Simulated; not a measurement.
How much do the gradients of YN with a Y vacancy depend on the method?

Cell: a supercell of YN (rock salt type, Fm-3m) built from a computed structure from the Materials Project (it need not be an observed phase), with the ions relaxed around the defect (PBE).

```
CELL_PARAMETERS angstrom
0.00000 7.34508 7.34508
7.34508 0.00000 7.34508
7.34508 7.34508 0.00000
ATOMIC_POSITIONS crystal
Y 0.00000 0.00000 0.32713
Y 0.00000 0.00000 0.67287
Y 0.00000 0.32713 0.00000
Y 0.99857 0.33381 0.33381
Y 0.00000 0.32713 0.67287
Y 0.00000 0.67287 0.00000
Y 0.00000 0.67287 0.32713
Y 0.00143 0.66619 0.66619
Y 0.32713 0.00000 0.00000
Y 0.33381 0.99857 0.33381
Y 0.32713 0.00000 0.67287
Y 0.33381 0.33381 0.99857
Y 0.33381 0.33381 0.33381
Y 0.33332 0.33332 0.66668
Y 0.32713 0.67287 0.00000
Y 0.33332 0.66668 0.33332
Y 0.33332 0.66668 0.66668
Y 0.67287 0.00000 0.00000
Y 0.67287 0.00000 0.32713
Y 0.66619 0.00143 0.66619
Y 0.67287 0.32713 0.00000
Y 0.66668 0.33332 0.33332
Y 0.66668 0.33332 0.66668
Y 0.66619 0.66619 0.00143
Y 0.66668 0.66668 0.33332
Y 0.66619 0.66619 0.66619
N 0.16633 0.16633 0.16633
N 0.16633 0.16633 0.50102
N 0.17910 0.17910 0.82090
N 0.16633 0.50102 0.16633
N 0.16604 0.50000 0.50000
N 0.16604 0.50000 0.83396
N 0.17910 0.82090 0.17910
N 0.16604 0.83396 0.50000
N 0.17910 0.82090 0.82090
N 0.50102 0.16633 0.16633
N 0.50000 0.16604 0.50000
N 0.50000 0.16604 0.83396
N 0.50000 0.50000 0.16604
N 0.50000 0.50000 0.50000
N 0.50000 0.50000 0.83396
N 0.50000 0.83396 0.16604
N 0.50000 0.83396 0.50000
N 0.49898 0.83367 0.83367
N 0.82090 0.17910 0.17910
N 0.83396 0.16604 0.50000
N 0.82090 0.17910 0.82090
N 0.83396 0.50000 0.16604
N 0.83396 0.50000 0.50000
N 0.83367 0.49898 0.83367
N 0.82090 0.82090 0.17910
N 0.83367 0.83367 0.49898
N 0.83367 0.83367 0.83367
```

Atom numbers follow the list; atoms alike are taken as one site, whose name carries the number of the first.

First run. The numbers come from a DFT calculation (PBE, plane waves and PAW, scalar-relativistic, collinear spin, 420 eV cutoff, Γ-centred 2×2×2 k-points, Fermi–Dirac smearing 0.01 eV, cell charge -2). Start moments as typed (μB): 0 0 0 0 0 0 0 0 0 0 0 0 0 0 0 0 0 0 0 0 0 0 0 0 0 0 0 0 0.5 0 0 0 0.5 0 0.5 0 0 0 0 0 0 0 0 0 0.5 0 0.5 0 0 0 0.5 0 0 by atom.

```json
{"site": "Y1", "atom": "1", "V_zz (10²¹ V/m²)": "-2.44", "η": "0.70", "m (μB)": "0.00"}
{"site": "Y4", "atom": "4", "V_zz (10²¹ V/m²)": "0.27", "η": "0.00", "m (μB)": "0.00"}
{"site": "Y14", "atom": "14", "V_zz (10²¹ V/m²)": "-5.61", "η": "0.00", "m (μB)": "0.00"}
{"site": "N27", "atom": "27", "V_zz (10²¹ V/m²)": "0.095", "η": "0.00", "m (μB)": "0.00"}
{"site": "N29", "atom": "29", "V_zz (10²¹ V/m²)": "-0.58", "η": "0.00", "m (μB)": "0.03"}
{"site": "N31", "atom": "31", "V_zz (10²¹ V/m²)": "0.50", "η": "0.80", "m (μB)": "0.00"}
```

Second run. The same atoms and settings, except that the functional is r2SCAN and the cutoff is 500 eV.

**Question.** What does the second run give?

**Answer.** 

```
site  atom   V_zz     η  change of V_zz  m (μB)
  Y1     1  -2.44  0.77            0.00    0.00
  Y4     4   0.29  0.00           +0.02    0.00
 Y14    14  -4.58  0.00           +1.03    0.00
 N27    27   0.13  0.00           +0.03    0.01
 N29    29   0.20  0.00           +0.78    0.09
 N31    31   0.55  0.71           +0.05    0.03
```

The largest change of V_zz is on Y14, from -5.61 to -4.58. In per cent, |V_zz| changes by -18 to 0 on Y (all sites that start above 2). V_zz changes sign on N29 (same axis). Sites without a gradient aren't listed. The absolute magnetisation of the cell goes from 0.4 to 1.4 μB.

The defect repeats with the cell of 53 atoms, so it feels its images: sites between two images don't show the values beside a lone defect, and zeros or small values of η there can come from the images' arrangement. The relaxation keeps the symmetry of the vacancy's site, so distortions that break it, Jahn–Teller ones too, aren't explored. A uniform background compensates the cell's charge. The defect cell has no gap above 0.1 eV on its mesh, so the values can hang on the smearing and the k-mesh. Without spin–orbit coupling (the program notes it for Y) the gradients can shift by some per cent, and by up to a factor of two, as the program warns.
For the first run: The run lost most of its start moments on N; a state with other moments may lie lower.
For the second run: The program didn't check the stability of this electronic state in full, so a lower one may lie near.

Time and hardware: of two timed runs behind this (inputs of 53 atoms), the shorter needed 2.3 min of wall time and the longer 2.9 min, on 4 threads of Arm Neoverse V1. Launch command: `dft run input.yaml --threads 4 --pin off --max-ram 8192MiB --backend cpu --events-out ev --progress --plain --runs-dir out`. The hosts were shared, and the program was a development build.
